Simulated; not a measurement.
**Hf₂Au: eigenvalues along the path**

```xyz
3
Lattice="-1.6478 1.6478 5.8029 1.6478 -1.6478 5.8029 1.6478 1.6478 -5.8029" Properties=species:S:1:pos:R:3 pbc="T T T"
Hf    0.0000    0.0000    3.9459
Hf    0.0000    0.0000    7.6598
Au    0.0000    0.0000    0.0000
```

Atoms are numbered in the order listed.

The cell is COD entry 1510176, as deposited and not checked against the literature; nothing was relaxed. The listed cell was then made from it by scaling, straining or moving an atom.

Spin polarisation is left out, and whether a magnetic state lies lower isn't shown here.

Spin–orbit coupling is left out, though it moves levels of the heavy atoms by tenths of an eV or more.

Theory: DFT, PBEsol, all-electron LAPW, scalar-relativistic.

Sampling and basis: a Γ-centred 14×14×14 k mesh, Fermi–Dirac smearing of 0.05 eV, basis error target 0.5 meV/atom, no spin polarisation.

Path points, in fractions of the reciprocal vectors: Γ (0.000, 0.000, 0.000), X (0.000, 0.000, 0.500), P (0.250, 0.250, 0.250), N (0.000, 0.500, 0.000), M (0.500, 0.500, -0.500), S (0.270, 0.730, -0.270), S0 (-0.270, 0.270, 0.270). Levels in eV from the Fermi level; bands 35 to 67, counted from the lowest band of the run. The gap is zero.

```
# k(1/Å) point b35 b36 b37 b38 b39 b40 b41 b42 b43 b44 b45 b46 b47 b48 b49 b50 b51 b52 b53 b54 b55 b56 b57 b58 b59 b60 b61 b62 b63 b64 b65 b66 b67
0.000 Γ -12.04 -12.04 -12.04 -12.04 -12.03 -12.03 -12.02 -12.02 -12.01 -12.01 -12.01 -11.99 -11.99 -11.99 -8.37 -5.82 -5.65 -4.55 -4.55 -4.16 -3.61 -1.59 -1.25 1.05 2.16 2.16 2.70 2.90 2.97 2.97 3.78 4.97 11.84
0.270 - -12.04 -12.04 -12.04 -12.04 -12.03 -12.03 -12.02 -12.02 -12.01 -12.01 -12.01 -12.00 -12.00 -11.99 -7.98 -5.69 -5.48 -4.76 -4.67 -4.31 -3.08 -1.46 -1.33 1.05 1.38 2.03 2.04 2.93 3.04 3.50 4.90 5.07 9.59
0.539 - -12.04 -12.04 -12.03 -12.03 -12.03 -12.03 -12.02 -12.02 -12.01 -12.01 -12.01 -12.00 -12.00 -12.00 -6.95 -5.28 -5.09 -5.06 -4.92 -4.71 -2.00 -1.75 -0.84 0.91 0.98 1.55 2.02 2.15 3.33 3.34 5.86 6.53 7.31
0.809 - -12.04 -12.03 -12.03 -12.03 -12.03 -12.02 -12.02 -12.02 -12.02 -12.01 -12.01 -12.00 -12.00 -12.00 -5.93 -5.32 -5.18 -5.04 -4.64 -4.51 -1.56 -1.46 -0.59 0.35 0.70 1.49 2.20 2.71 3.34 4.05 5.30 6.41 8.20
1.079 - -12.04 -12.03 -12.03 -12.03 -12.03 -12.02 -12.02 -12.02 -12.01 -12.01 -12.01 -12.00 -12.00 -12.00 -5.97 -5.42 -5.37 -5.09 -3.87 -3.23 -2.04 -1.27 -0.59 -0.52 0.43 2.18 3.16 4.12 4.13 4.68 5.14 6.85 7.97
1.348 X -12.04 -12.03 -12.03 -12.03 -12.03 -12.03 -12.02 -12.02 -12.01 -12.01 -12.01 -12.00 -12.00 -11.99 -6.07 -5.44 -5.42 -5.14 -3.40 -2.41 -2.03 -1.96 -1.04 -0.61 0.98 1.97 4.38 4.39 4.64 5.88 5.91 5.98 7.58
1.402 - -12.04 -12.03 -12.03 -12.03 -12.03 -12.03 -12.02 -12.02 -12.01 -12.01 -12.01 -12.00 -12.00 -11.99 -6.07 -5.44 -5.42 -5.15 -3.40 -2.41 -2.03 -1.95 -1.12 -0.52 0.94 2.00 4.10 4.42 4.91 5.88 5.91 5.93 7.60
1.456 - -12.04 -12.03 -12.03 -12.03 -12.03 -12.03 -12.02 -12.02 -12.01 -12.01 -12.01 -12.00 -12.00 -11.99 -6.06 -5.44 -5.42 -5.16 -3.40 -2.40 -2.04 -1.91 -1.26 -0.34 0.84 2.07 3.73 4.54 5.25 5.80 5.88 5.91 7.65
1.511 - -12.04 -12.03 -12.03 -12.03 -12.03 -12.03 -12.02 -12.02 -12.01 -12.01 -12.01 -12.00 -12.00 -11.99 -6.06 -5.44 -5.43 -5.17 -3.40 -2.38 -2.04 -1.85 -1.41 -0.13 0.69 2.19 3.39 4.71 5.52 5.62 5.88 5.91 7.71
1.565 - -12.04 -12.04 -12.03 -12.03 -12.03 -12.03 -12.02 -12.02 -12.01 -12.01 -12.01 -12.01 -12.00 -11.99 -6.05 -5.44 -5.43 -5.18 -3.40 -2.37 -2.05 -1.77 -1.55 0.09 0.51 2.34 3.11 4.92 5.39 5.69 5.88 5.91 7.74
1.619 P -12.04 -12.04 -12.03 -12.03 -12.03 -12.03 -12.02 -12.02 -12.01 -12.01 -12.01 -12.01 -12.00 -11.99 -6.05 -5.43 -5.43 -5.19 -3.40 -2.36 -2.05 -1.67 -1.67 0.30 0.30 2.42 2.98 5.15 5.15 5.75 5.88 5.91 7.76
1.810 - -12.04 -12.04 -12.03 -12.03 -12.02 -12.02 -12.02 -12.02 -12.02 -12.01 -12.01 -12.00 -12.00 -12.00 -5.97 -5.45 -5.37 -5.13 -3.74 -2.44 -2.30 -1.55 -1.39 -0.15 0.38 2.84 2.92 4.19 4.66 5.85 5.87 6.18 7.51
2.000 - -12.04 -12.04 -12.03 -12.03 -12.03 -12.03 -12.01 -12.01 -12.01 -12.01 -12.01 -12.00 -12.00 -12.00 -5.76 -5.52 -5.18 -5.03 -4.55 -2.62 -2.30 -1.34 -1.24 -0.85 0.52 2.30 2.91 3.72 3.84 5.88 6.11 6.22 6.94
2.191 - -12.04 -12.04 -12.04 -12.03 -12.03 -12.03 -12.01 -12.01 -12.01 -12.01 -12.00 -12.00 -12.00 -12.00 -5.64 -5.44 -5.43 -4.94 -4.82 -2.84 -2.64 -1.44 -1.02 -0.68 0.65 1.47 2.09 2.97 4.16 5.81 5.86 6.12 6.99
2.381 - -12.05 -12.05 -12.04 -12.04 -12.03 -12.03 -12.01 -12.01 -12.01 -12.01 -12.00 -12.00 -12.00 -11.99 -5.97 -5.76 -5.07 -4.73 -4.71 -3.55 -2.63 -1.53 -0.79 -0.21 0.85 0.93 1.59 2.26 4.28 5.24 5.50 5.95 7.53
2.572 N -12.05 -12.05 -12.04 -12.04 -12.03 -12.03 -12.01 -12.01 -12.01 -12.01 -12.00 -12.00 -11.99 -11.99 -6.16 -5.82 -4.86 -4.70 -4.61 -3.90 -2.63 -1.57 -0.71 0.02 0.79 1.16 1.20 1.95 4.31 4.94 5.36 5.93 7.66
2.770 - -12.05 -12.05 -12.04 -12.03 -12.03 -12.03 -12.01 -12.01 -12.01 -12.01 -12.00 -12.00 -11.99 -11.99 -6.25 -5.77 -4.95 -4.80 -4.59 -4.35 -2.44 -1.60 -0.46 0.04 0.88 1.25 1.32 1.87 4.43 4.98 5.13 5.61 7.63
2.969 - -12.05 -12.04 -12.04 -12.03 -12.03 -12.02 -12.02 -12.02 -12.01 -12.01 -12.01 -12.00 -11.99 -11.99 -6.78 -5.63 -5.32 -4.81 -4.63 -4.57 -2.59 -1.52 -0.71 0.66 1.03 1.36 1.65 1.76 4.54 4.60 5.07 5.60 7.21
3.167 - -12.05 -12.04 -12.04 -12.03 -12.03 -12.03 -12.02 -12.02 -12.01 -12.01 -12.01 -12.00 -11.99 -11.99 -7.57 -5.69 -5.25 -5.07 -4.55 -4.41 -2.96 -1.45 -1.10 1.01 1.24 1.62 1.81 2.13 4.01 4.57 4.96 5.02 7.95
3.365 - -12.04 -12.04 -12.04 -12.04 -12.03 -12.03 -12.02 -12.02 -12.01 -12.01 -12.01 -12.00 -11.99 -11.99 -8.16 -5.77 -5.55 -4.73 -4.55 -4.23 -3.39 -1.45 -1.32 1.06 1.61 2.02 2.24 2.65 3.38 3.79 4.16 4.97 10.02
3.563 Γ -12.04 -12.04 -12.04 -12.04 -12.03 -12.03 -12.02 -12.02 -12.01 -12.01 -12.01 -11.99 -11.99 -11.99 -8.37 -5.82 -5.65 -4.55 -4.55 -4.16 -3.61 -1.59 -1.25 1.05 2.16 2.16 2.70 2.90 2.97 2.97 3.78 4.97 11.84
3.671 - -12.04 -12.04 -12.04 -12.04 -12.03 -12.02 -12.02 -12.02 -12.01 -12.01 -12.01 -11.99 -11.99 -11.99 -8.31 -5.83 -5.66 -4.55 -4.55 -4.16 -3.84 -1.55 -1.10 1.00 1.99 1.99 2.67 3.11 3.23 3.23 3.76 5.00 10.80
3.780 - -12.04 -12.04 -12.04 -12.04 -12.03 -12.02 -12.02 -12.02 -12.01 -12.01 -12.01 -11.99 -11.99 -11.99 -8.14 -5.84 -5.70 -4.55 -4.55 -4.36 -4.16 -1.44 -0.82 0.87 1.71 1.71 2.76 3.53 3.70 3.74 3.74 5.07 9.72
3.888 - -12.05 -12.04 -12.04 -12.04 -12.03 -12.02 -12.02 -12.02 -12.01 -12.01 -12.00 -11.99 -11.99 -11.99 -7.89 -5.86 -5.76 -4.94 -4.55 -4.55 -4.15 -1.30 -0.58 0.70 1.49 1.49 2.96 3.64 4.03 4.33 4.33 5.15 8.74
3.996 - -12.05 -12.04 -12.04 -12.03 -12.03 -12.02 -12.02 -12.02 -12.01 -12.01 -12.00 -11.99 -11.99 -11.99 -7.62 -5.87 -5.85 -5.40 -4.55 -4.55 -4.15 -1.16 -0.44 0.53 1.35 1.35 3.17 3.59 4.46 4.89 4.89 5.21 7.95
4.105 M -12.05 -12.04 -12.04 -12.03 -12.03 -12.02 -12.02 -12.02 -12.01 -12.01 -12.00 -11.99 -11.99 -11.99 -7.48 -5.93 -5.88 -5.55 -4.55 -4.55 -4.15 -1.10 -0.39 0.47 1.30 1.30 3.25 3.57 4.64 5.16 5.16 5.23 7.61
4.280 - -12.05 -12.04 -12.04 -12.03 -12.03 -12.02 -12.02 -12.02 -12.01 -12.01 -12.00 -12.00 -11.99 -11.99 -7.35 -5.88 -5.81 -5.48 -4.56 -4.48 -4.22 -1.07 -0.36 0.60 1.26 1.43 2.83 3.43 4.17 4.65 5.15 6.23 6.65
4.455 - -12.04 -12.04 -12.04 -12.03 -12.03 -12.03 -12.02 -12.02 -12.01 -12.01 -12.00 -12.00 -11.99 -11.99 -7.03 -5.82 -5.61 -5.29 -4.58 -4.40 -4.15 -1.00 -0.26 0.84 1.09 1.74 2.06 3.08 3.78 4.06 5.08 5.29 7.76
4.630 - -12.04 -12.04 -12.04 -12.04 -12.02 -12.02 -12.02 -12.02 -12.01 -12.01 -12.01 -12.00 -11.99 -11.99 -6.63 -5.84 -5.23 -5.02 -4.60 -4.60 -3.50 -1.01 -0.18 0.63 0.64 1.79 1.90 2.67 3.35 4.22 4.62 4.96 9.34
4.806 - -12.05 -12.05 -12.04 -12.04 -12.03 -12.03 -12.02 -12.01 -12.01 -12.01 -12.01 -12.00 -11.99 -11.99 -6.34 -5.88 -4.86 -4.77 -4.61 -4.51 -2.66 -1.38 -0.47 0.15 0.41 1.64 1.70 2.28 3.67 4.72 4.84 4.95 9.44
4.981 S -12.05 -12.05 -12.04 -12.03 -12.03 -12.03 -12.01 -12.01 -12.01 -12.01 -12.00 -12.00 -11.99 -11.99 -6.18 -5.87 -4.85 -4.72 -4.61 -3.88 -2.34 -1.93 -0.50 -0.16 0.58 1.34 1.42 1.95 4.27 4.77 5.36 5.66 8.33
5.093 - -12.05 -12.05 -12.04 -12.04 -12.03 -12.03 -12.01 -12.01 -12.01 -12.01 -12.00 -12.00 -11.99 -11.99 -6.16 -5.85 -4.86 -4.71 -4.61 -3.86 -2.51 -1.76 -0.58 -0.08 0.64 1.28 1.33 1.93 4.32 4.82 5.39 5.80 7.95
5.206 - -12.05 -12.05 -12.04 -12.04 -12.03 -12.03 -12.01 -12.01 -12.01 -12.01 -12.00 -12.00 -11.99 -11.99 -6.16 -5.83 -4.86 -4.70 -4.61 -3.89 -2.62 -1.60 -0.69 0.01 0.76 1.20 1.21 1.95 4.31 4.92 5.37 5.92 7.69
5.319 - -12.05 -12.05 -12.04 -12.04 -12.03 -12.03 -12.01 -12.01 -12.01 -12.01 -12.00 -12.00 -11.99 -11.99 -6.16 -5.83 -4.86 -4.70 -4.61 -3.89 -2.62 -1.60 -0.69 0.01 0.76 1.20 1.21 1.95 4.31 4.92 5.37 5.92 7.69
5.431 - -12.05 -12.05 -12.04 -12.04 -12.03 -12.03 -12.01 -12.01 -12.01 -12.01 -12.00 -12.00 -11.99 -11.99 -6.16 -5.85 -4.86 -4.71 -4.61 -3.86 -2.51 -1.76 -0.58 -0.08 0.64 1.28 1.33 1.93 4.32 4.82 5.39 5.80 7.95
5.544 S0 -12.05 -12.05 -12.04 -12.03 -12.03 -12.03 -12.01 -12.01 -12.01 -12.01 -12.00 -12.00 -11.99 -11.99 -6.18 -5.87 -4.85 -4.72 -4.61 -3.88 -2.34 -1.93 -0.50 -0.16 0.58 1.34 1.42 1.95 4.27 4.77 5.36 5.66 8.33
5.750 - -12.05 -12.05 -12.04 -12.04 -12.03 -12.03 -12.01 -12.01 -12.01 -12.00 -12.00 -12.00 -11.99 -11.99 -6.17 -5.74 -4.96 -4.82 -4.59 -4.14 -2.55 -1.61 -0.41 -0.03 0.92 1.18 1.25 1.71 4.77 4.88 5.71 5.75 7.17
5.956 - -12.05 -12.05 -12.04 -12.03 -12.03 -12.02 -12.02 -12.02 -12.01 -12.01 -12.01 -12.00 -11.99 -11.99 -6.65 -5.48 -5.48 -4.67 -4.66 -4.57 -2.18 -1.88 -0.75 0.77 1.00 1.23 1.47 1.67 4.84 5.09 5.15 5.35 7.25
6.162 - -12.05 -12.04 -12.04 -12.03 -12.03 -12.02 -12.02 -12.02 -12.01 -12.01 -12.01 -12.00 -11.99 -11.99 -7.50 -5.67 -5.15 -5.13 -4.55 -4.45 -2.59 -1.76 -1.08 1.04 1.19 1.57 1.82 1.94 4.44 4.56 4.80 4.92 8.48
6.368 - -12.04 -12.04 -12.04 -12.03 -12.03 -12.03 -12.02 -12.02 -12.01 -12.01 -12.01 -12.00 -11.99 -11.99 -8.14 -5.76 -5.53 -4.75 -4.55 -4.24 -3.29 -1.43 -1.40 1.08 1.55 2.05 2.23 2.55 3.44 3.77 4.21 4.96 10.17
6.574 Γ -12.04 -12.04 -12.04 -12.04 -12.03 -12.03 -12.02 -12.02 -12.01 -12.01 -12.01 -11.99 -11.99 -11.99 -8.37 -5.82 -5.65 -4.55 -4.55 -4.16 -3.61 -1.59 -1.25 1.05 2.16 2.16 2.70 2.90 2.97 2.97 3.78 4.97 11.84
```

Timing: the run behind this (3 atoms in its input) took 4.6 min of wall time on one thread of Intel Xeon Platinum 8488C (Sapphire Rapids), with a peak memory of 2 GiB. Launch command: `dft run input.yaml --threads 1 --pin off --max-ram 4096MiB --backend cpu --events-out ev --progress --plain --runs-dir out`. The host was shared, and the program was a development build.
